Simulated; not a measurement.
Crystal: ZrB.

```
CELL_PARAMETERS angstrom
0.00000 2.32500 2.32500
2.32500 0.00000 2.32500
2.32500 2.32500 0.00000
ATOMIC_POSITIONS crystal
Zr 0.00000 0.00000 0.00000
B 0.50000 0.50000 0.50000
```

```yaml
Program: an electronic-structure code
Task: relaxation of cell and atoms
Functional: BLYP
Potentials_or_basis: built-in PAW
Cutoff: "420 eV (not typed: the program's choice for these potentials)"
k_mesh: 10 × 10 × 10
Occupations: fermi-dirac, width 0.05 eV
Spin: no spin polarisation
```

At the start: volume 12.57 Å³/atom.

Q: Where does the relaxation end?

A: It ends after 8 steps and the volume is 15.27 Å³/atom (+21.5 %); space group Fm-3m (No. 225, to 0.05 Å).

Step by step:
```
step  energy change (eV)  largest force (eV/Å)  volume (Å³)
   1              0.0000                0.0000        25.14
   2             -0.5576                0.0000        28.99
   3             -0.5918                0.0000        30.13
   4             -0.5935                0.0000        30.46
   5             -0.5935                0.0000        30.48
   6             -0.6009                0.0000        30.48
   7             -0.6009                0.0000        30.53
   8             -0.6009                0.0000        30.53
```

Final structure:
```
Zr B
1.0
     0.00000    2.48077    2.48077
     2.48077    0.00000    2.48077
     2.48077    2.48077    0.00000
Zr B
1 1
Direct
  0.00000 0.00000 0.00000
  0.50000 0.50000 0.50000
```

Caveat: the volume moved by over 15 %; the plane-wave basis is chosen anew once the cell has moved, so the energies of steps on either side of that aren't comparable; the PAW data sets come from PBE, with cores solved anew for the run's functional, which leaves a small shift of forces and pressure.

Time and hardware: the BLYP cell relaxation behind this (2 atoms in its input) took 6.4 s (wall time) on 2 threads of Intel Xeon Platinum 8259CL (Skylake/Cascade Lake), with a peak memory of 0.38 GiB. Command: `dft run input.yaml --threads 2 --pin off --max-ram 5632MiB --backend cpu --events-out ev --progress --plain --runs-dir out`. The host was shared with other jobs. The program was a development build.
